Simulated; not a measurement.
Set up this calculation, as the native input.

```yaml
Task: single point
Functional: PBE
Potentials_or_basis: built-in PAW
Cutoff: "420 eV (not typed: the program's choice for these potentials)"
k_mesh: 10 × 10 × 7
Occupations: gaussian, width 0.1 eV
Spin: collinear spin, ferromagnetic start
Starting_moments: "[0.6, 2.0] μB"
```

Crystal: VIr.

```
CELL_PARAMETERS angstrom
2.76974 0.00000 0.00000
0.00000 2.76974 0.00000
0.00000 0.00000 3.65100
ATOMIC_POSITIONS crystal
Ir 0.00000 0.00000 0.00000
V 0.50000 0.50000 0.50000
```

These files were run (other wordings do the same):

input.yaml

```yaml
crystal:
  lattice:
    - [2.7697372619, 0.0, 0.0]
    - [0.0, 2.7697372619, 0.0]
    - [0.0, 0.0, 3.651]
  atoms:
    - { symbol: Ir, position: [0.0, 0.0, 0.0], spin: 0.6 }
    - { symbol: V, position: [0.5, 0.5, 0.5], spin: 2.0 }
hamiltonian:
  xc: pbe
  pseudopotentials: { kind: paw }
magnetization:
  spin_polarized: true
kpoints:
  mp_grid: { grid: [10, 10, 7] }
scf:
  occupations: { method: gaussian, width: 0.1 }
output:
  forces: true
  stress: true
  eigenvalues: true
  write_density: true
  write_potential: true
  elf: true
  volumetric_format: npy
```

Potentials or basis: built-in PAW.

Launch:

```bash
$ dft run input.yaml --threads 2 --pin off --max-ram 5632MiB --backend cpu --events-out ev --progress --plain --runs-dir out
```

Results of the run:

```yaml
Pressure: -2.1 GPa
Band_gap_on_the_k_mesh: none (metal or under the smearing width)
Net_moment: 0.00 μB per cell
Absolute_moment: 0.00 μB per cell
```

Caveat: the starting moments weren't kept.

It took 5.3 s on 2 threads of Arm Neoverse V1, on a shared host, peak memory 0.38 GiB.
